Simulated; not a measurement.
**GdIn3: energy against volume and a worked fit**

Symmetry: Pm-3m, No. 221, cubic system. The conventional cell has a = 4.639 Å, b = 4.639 Å, c = 4.639 Å, α = 90.00°, β = 90.00°, γ = 90.00°. Gd (site symmetry m-3m) has 12 In at 3.28 Å as nearest neighbours. In (site symmetry 4/mmm) is surrounded by 4 Gd at 3.28 Å and 8 In at 3.28 Å.

The cell comes from a database or a generator and needn't be the stable form of this composition.

The cell was scaled at fixed shape and fractions and run with an electronic-structure code, all-electron LAPW, scalar-relativistic; PBEsol, k mesh 6 × 6 × 6 on the cell of 4 atoms, fermi-dirac occupations of 0.05 eV, collinear spin, ferromagnetic start, no spin-orbit coupling. Energies are those that the program minimises, any entropy of the smearing included. For a metal such a mesh isn't converged to the digits shown. The magnetic state is the one that the start led to, which needn't be the lowest. Plain semilocal runs treat an open f shell poorly.

| V (Å³/atom) | energy over the lowest row (meV/atom) |
| --- | --- |
| 23.4659 | 2.88 |
| 23.9651 | 0.00 |
| 24.4644 | 1.20 |
| 24.9637 | ? |
| 25.4630 | 14.04 |
| 25.9622 | 24.89 |
| 26.4615 | 38.24 |

**Question.** Fit the third-order Birch-Murnaghan form, give V0, B0 and B′, and predict the energy left open.

**Answer.** With y = (V0/V)^(2/3), E = E0 + (9 V0 B0/16) [(y - 1)³ B′ + (y - 1)² (6 - 4y)]. Least squares through the rows shown give V0 = 24.0587 Å³/atom, E0 = -0.07 meV, B0 = 61.68 GPa (1 eV/Å³ = 160.218 GPa) and B′ = 4.90, with a largest miss of 0.00 meV. At V = 24.9637 the form with these constants gives 6.02 meV; the run gave 6.01 meV an atom.

Cost: the PBEsol equation of state behind this (4 atoms in its input) took 1.8 min of wall time on 4 threads of Arm Neoverse V2. The host was shared, so the time is rough. The program was a development build.
